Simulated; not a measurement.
# Li2Si2O5: field gradients at two levels of theory

Cell: a measured structure from the Crystallography Open Database (COD), ions relaxed with PBE at fixed cell.

Space group Ccc2 (No. 37); a = 5.8070, b = 14.5820, c = 4.7730 Å.

```csv
site,Wyckoff,site symmetry,x,y,z
Li,8d,1,0.1513,0.9422,0.4948
Si,8d,1,0.6557,0.8526,0.4931
O9,8d,1,0.8313,0.9297,0.3960
O13,8d,1,0.4019,0.8628,0.3327
O17,4c,..2,0.7500,0.7500,0.4289
```

One atom of each set is listed; the run and its k-mesh use a cell of 18 atoms with edges of 7.85, 7.85, 4.77 Å.

First run. Computed with an electronic-structure code: DFT, PBE, plane waves and PAW, scalar-relativistic, 420 eV cutoff, Γ-centred 4×4×5 k-points, Fermi–Dirac smearing 0.02 eV.

```csv
site,V_zz (10²¹ V/m²),η
Li,0.099,0.29
Si,-3.65,0.28
O9,4.71,0.18
O13,8.00,0.66
O17,9.73,0.15
```

Second run. The same atoms and settings, except that the functional is r2SCAN and the cutoff is 500 eV.

Problem. Given the first result, estimate the second.

Solution. 

```tsv
site	V_zz	η	change of V_zz
Li	0.098	0.29	0.00
Si	-3.70	0.28	-0.05
O9	4.54	0.14	-0.17
O13	7.94	0.65	-0.06
O17	9.59	0.15	-0.14
```

The largest change of V_zz is on O9, from 4.71 to 4.54. In per cent, |V_zz| changes by +1 on Si, -4 to -1 on O (all sites that start above 0.5).

With these PAW files V_zz is typically within 2 to 3 % of all-electron values, but misses above 10 % occur on Li.
For the second run: The largest force is 0.4 eV/Å, so the atoms aren't at the calculated equilibrium and relaxing them would move these values.

Time and hardware: of two timed runs behind this (inputs of 18 atoms), the shorter took 46 s of wall time and the longer 85 s, on one thread of Intel Xeon Platinum 8375C (Ice Lake). Launch command: `dft run input.yaml --threads 1 --pin off --max-ram 2560MiB --backend cpu --events-out ev --progress --plain --runs-dir out`. The hosts were shared, and the program was a development build.
